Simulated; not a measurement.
ZnO with Pb replacing Zn — gradients around a point defect

Defect: Pb replacing Zn, neutral cell, 48 atoms; a supercell of ZnO (wurtzite type, P6_3mc) built from a Materials Project structure (computed, not necessarily an observed phase), with the ions relaxed around the defect (PBE).

```xyz
48
Lattice="6.4747 0.0000 0.0000 -4.8560 8.4109 0.0000 0.0000 0.0000 10.4441" Properties=species:S:1:pos:R:3 pbc="T T T"
Pb    1.6684    0.8523    2.7578
Zn    1.6183    0.9411    7.7423
Zn   -0.0171    3.7258    2.6148
Zn   -0.0098    3.7787    7.8443
Zn   -1.6054    6.5187    2.6018
Zn   -1.5806    6.5335    7.8334
Zn    4.8643    0.9650    2.5894
Zn    4.8493    0.8970    7.8602
Zn    3.2669    3.7920    2.5969
Zn    3.2410    3.8021    7.8342
Zn    1.5889    6.4806    2.5997
Zn    1.5699    6.5186    7.8325
Zn    0.0017    1.8739   -0.1126
Zn   -0.0693    1.9135    5.3401
Zn   -1.6141    4.6770    0.0127
Zn   -1.6196    4.6935    5.1972
Zn   -3.2415    7.4451   -0.1528
Zn   -3.2513    7.4084    5.3448
Zn    3.2473    1.8959   -0.1239
Zn    3.2891    1.9234    5.3348
Zn    1.6143    4.6749    0.0166
Zn    1.6112    4.6679    5.1994
Zn   -0.0027    7.4686    0.0343
Zn   -0.0029    7.4984    5.1785
O     1.6090    0.9460    5.1471
O     1.6284    0.9280    9.7665
O    -0.0103    3.7296    4.5878
O     0.0009    3.7626    9.8066
O    -1.6394    6.5675    4.5792
O    -1.5783    6.5267    9.7930
O     4.8474    0.9714    4.5730
O     4.8584    0.8959    9.8167
O     3.2385    3.7401    4.5762
O     3.2368    3.7908    9.7978
O     1.6223    6.5479    4.5777
O     1.5719    6.5218    9.7938
O    -0.0829    1.9303    1.8584
O    -0.0477    1.9027    7.3052
O    -1.5828    4.6816    1.9799
O    -1.6134    4.6896    7.1626
O    -3.2557    7.1846    1.7942
O    -3.2457    7.4187    7.3099
O     3.3896    1.9977    1.8352
O     3.2782    1.9169    7.3015
O     1.5998    4.6216    1.9895
O     1.6076    4.6690    7.1664
O     0.0010    7.4927    2.0155
O    -0.0017    7.4818    7.1478
```

Atoms are numbered from 1 in the order listed; like atoms form one site, named after its first atom.

The defect sits at fractional position (0.3337, 0.1013, 0.2641).

Computed with an electronic-structure code: DFT, PBE, plane waves and PAW, scalar-relativistic, 420 eV cutoff, Γ-centred 3×2×2 k-points, Fermi–Dirac smearing 0.01 eV.

Conventions: |V_zz| ≥ |V_yy| ≥ |V_xx|, η = (V_xx − V_yy)/V_zz, C_Q = eQV_zz/h.

Moments used: Q(17O) = -25.58 mb; Q(67Zn) = 122.0 mb. A dash for C_Q marks nuclei without such a moment.

The last gradient column comes from a run on the pure host: its own cell of 4 atoms at the same lattice, PBE, 12×12×7 k-points, ions relaxed with PBE. Small differences can come from the two k-meshes. Its pressure is 6 GPa.

(1) What gradients do the nuclei at and around the defect feel?

Answers

(1) The run is not spin-polarised.

```csv
site,atoms alike,distance (Å),V_zz (10²¹ V/m²),η,C_Q (MHz),V_zz (η) in the pure host
Pb,1,0.00,-3.93,0.83,–,Zn 0.42 (0.00)
O37,1,2.24,-1.88,0.27,1.16,-0.11 (0.00)
O43,1,2.26,-2.63,0.01,1.63,-0.11 (0.00)
O41,1,2.29,-3.43,0.11,2.12,-0.11 (0.00)
O25,1,2.39,-4.97,0.04,3.07,-0.11 (0.00)
Zn5,1,3.17,-1.71,0.24,-5.04,0.42 (0.00)
Zn18,1,3.18,-2.41,0.68,-7.10,0.42 (0.00)
Zn7,1,3.20,-1.81,0.19,-5.33,0.42 (0.00)
Zn20,1,3.23,-2.60,0.55,-7.66,0.42 (0.00)
Zn4,1,6.10,-0.62,0.76,-1.83,0.42 (0.00)
O40,1,6.54,-0.57,0.55,0.355,-0.11 (0.00)
```

The nearest sites are listed, then the nearest (where missing) and the farthest of each element: 11 of 48 sites, with |V_zz| up to 2.66 on the others.

Against the pure host, among the host's own atoms, the gradient tensor moves most on O25 at 2.39 Å, by 4.86 along its most changed direction (V_zz from -0.11 to -4.97); on O40, the farthest listed (6.54 Å), it moves by 0.63. On O37, O43, O41, Zn5, Zn18, Zn7, Zn20, Zn4 and O40 the largest value lies along another axis than in the host, so the two V_zz can't be compared directly.

The impurity has 4 O at 2.24–2.39 Å.

The defect repeats with the cell of 48 atoms, so it feels its images. Zn7, Zn4 and O40 lie about as near to a second image as to the first, so V_zz and η there (zeros too) aren't those beside a lone defect. The shape of the repeated cell lowers the symmetry of the defect's site from 3m to 1, so η and the spread among like neighbours partly reflect the cell. Spin–orbit coupling is left out, which by the program's warning shifts gradients at and beside heavy atoms such as Pb by some per cent, and by up to a factor of two. The cell keeps the host's lattice, and with the defect in it the PBE pressure is 9 GPa.

Time and hardware: of two timed runs behind this (inputs of 4 to 48 atoms), the shorter took 10 s of wall time and the longer 4.8 min, on 1 to 4 threads of Arm Neoverse V2. Launch command of the longer: `dft run input.yaml --threads 4 --pin off --max-ram 8192MiB --backend cpu --events-out ev --progress --plain --runs-dir out`. The machines were shared, so the times are rough. The program was a development build.
